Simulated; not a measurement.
**Si2Ni (Fm-3m), tetragonal deformation path**

Level of theory: DFT PBE, scalar-relativistic, plane waves, PAW. Cutoff 420 eV, Γ-centred 16×16×16 k-points, Gaussian smearing of 0.15 eV. No spin polarisation. A magnetic state may lie lower. Energies are free energies at this smearing, counted from the undisturbed cell; pressure is positive in compression.

Zero of the scan (relaxed at this level; with this scan's settings it stands at -0.1 GPa):

```
Si Ni
1.0
     0.00000    2.72341    2.72341
     2.72341    0.00000    2.72341
     2.72341    2.72341    0.00000
Si Ni
2 1
Direct
  0.25000 0.25000 0.25000
  0.75000 0.75000 0.75000
  0.00000 0.00000 0.00000
```

At fixed volume and fractional coordinates, lengths along (0.000, 0.000, 1.000) are scaled against those across it; ρ is that ratio over its starting value. The cell is metallic on the mesh throughout.

Problem. Over the sampled range (0.650 to 1.500), is the undisturbed cell the lowest point?

Solution. Yes, every other sampled point lies higher.

The scan:

| ρ | ΔE (meV/atom) |
| --- | --- |
| 0.650 | 792.7 |
| 0.707 | 416.0 |
| 0.780 | 156.8 |
| 0.850 | 49.5 |
| 0.920 | 10.6 |
| 0.960 | 2.3 |
| 1.000 | 0.0 |
| 1.050 | 3.4 |
| 1.100 | 14.4 |
| 1.200 | 58.5 |
| 1.300 | 129.4 |
| 1.414 | 236.2 |
| 1.500 | 330.5 |

Cost: 13 runs of about 1.9 core-minutes in all, on Intel Xeon Platinum 8488C (Sapphire Rapids) (shared hosts).